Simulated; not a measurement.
Before relaxation, C put at a hollow Al-N-Al site (AlN, P6_3mc (No. 186), (1 0 0) face):

```yaml
crystal:
  lattice:
    - [6.21883, 0.00000, 0.00000]
    - [0.00000, 4.97878, 0.00000]
    - [0.00000, 0.00000, 25.28328]
  atoms:
    - { symbol: Al, position: [0.50000, 0.99844, 0.33619] }
    - { symbol: Al, position: [0.00000, 0.99844, 0.33619] }
    - { symbol: N, position: [0.50000, 0.61656, 0.33619] }
    - { symbol: N, position: [0.00000, 0.61656, 0.33619] }
    - { symbol: Al, position: [0.75000, 0.49844, 0.37169] }
    - { symbol: Al, position: [0.25000, 0.49844, 0.37169] }
    - { symbol: N, position: [0.75000, 0.11656, 0.37169] }
    - { symbol: N, position: [0.25000, 0.11656, 0.37169] }
    - { symbol: Al, position: [0.75000, 0.99844, 0.44270] }
    - { symbol: Al, position: [0.25000, 0.99844, 0.44270] }
    - { symbol: N, position: [0.75000, 0.61656, 0.44270] }
    - { symbol: N, position: [0.25000, 0.61656, 0.44270] }
    - { symbol: Al, position: [0.00000, 0.49655, 0.47630] }
    - { symbol: Al, position: [0.50000, 0.49655, 0.47630] }
    - { symbol: N, position: [0.00000, 0.11619, 0.47718] }
    - { symbol: N, position: [0.50000, 0.11619, 0.47718] }
    - { symbol: Al, position: [0.00000, 0.00438, 0.55187] }
    - { symbol: Al, position: [0.50000, 0.00438, 0.55187] }
    - { symbol: N, position: [0.00000, 0.62265, 0.54928] }
    - { symbol: N, position: [0.50000, 0.62265, 0.54928] }
    - { symbol: Al, position: [0.25000, 0.47272, 0.57440] }
    - { symbol: Al, position: [0.75000, 0.47272, 0.57440] }
    - { symbol: N, position: [0.25000, 0.11991, 0.58287] }
    - { symbol: N, position: [0.75000, 0.11991, 0.58287] }
    - { symbol: C, position: [0.08333, 0.36659, 0.63745] }
```

Theory: DFT PBE+D3(BJ), scalar-relativistic, plane waves, PAW. Settings: cutoff 420 eV, Γ-centred mesh 5×6×1 on the computed 25-atom cell, Gaussian smearing of 0.05 eV; collinear spin. A dipole correction removes the field between periodic images along c.

Atoms 1, 2, 3, 4, 5, 6, 7, 8, 9, 10, 11, 12 (counted from 1) are held. The cell is fixed. Force threshold 0.03 eV/Å.

(1) Where does it end?

The end is the local minimum or symmetric point that this start leads to. The slab is only 6.3 Å thick, so the energy isn't converged with thickness.

Answers

(1) The energy falls by 2.752 eV in 16 steps, to:

```xyz
25
Lattice="6.2188 0.0000 0.0000 0.0000 4.9788 0.0000 0.0000 0.0000 25.2833" Properties=species:S:1:pos:R:3 pbc="T T T"
Al    3.1094    4.9710    8.5000
Al    0.0000    4.9710    8.5000
N     3.1094    3.0697    8.5000
N     0.0000    3.0697    8.5000
Al    4.6641    2.4816    9.3976
Al    1.5547    2.4816    9.3976
N     4.6641    0.5803    9.3976
N     1.5547    0.5803    9.3976
Al    4.6641    4.9710   11.1928
Al    1.5547    4.9710   11.1928
N     4.6641    3.0697   11.1928
N     1.5547    3.0697   11.1928
Al    0.0096    2.4856   12.0633
Al    3.0998    2.4856   12.0633
N     0.0131    0.5871   12.0873
N     3.0963    0.5871   12.0873
Al   -0.0745    4.9765   13.9008
Al    3.1840    4.9765   13.9008
N    -0.0181    3.0875   13.8637
N     3.1275    3.0875   13.8637
Al    1.5548    3.0086   14.8950
Al    4.6641    2.3598   14.5636
N     1.5547    0.0869   14.9779
N     4.6641    0.5964   14.7521
C     1.5548    1.2342   15.7423
```

Cost: 1 run of about 30 core-minutes, on AMD EPYC 9R45 (Zen 5) (shared hosts).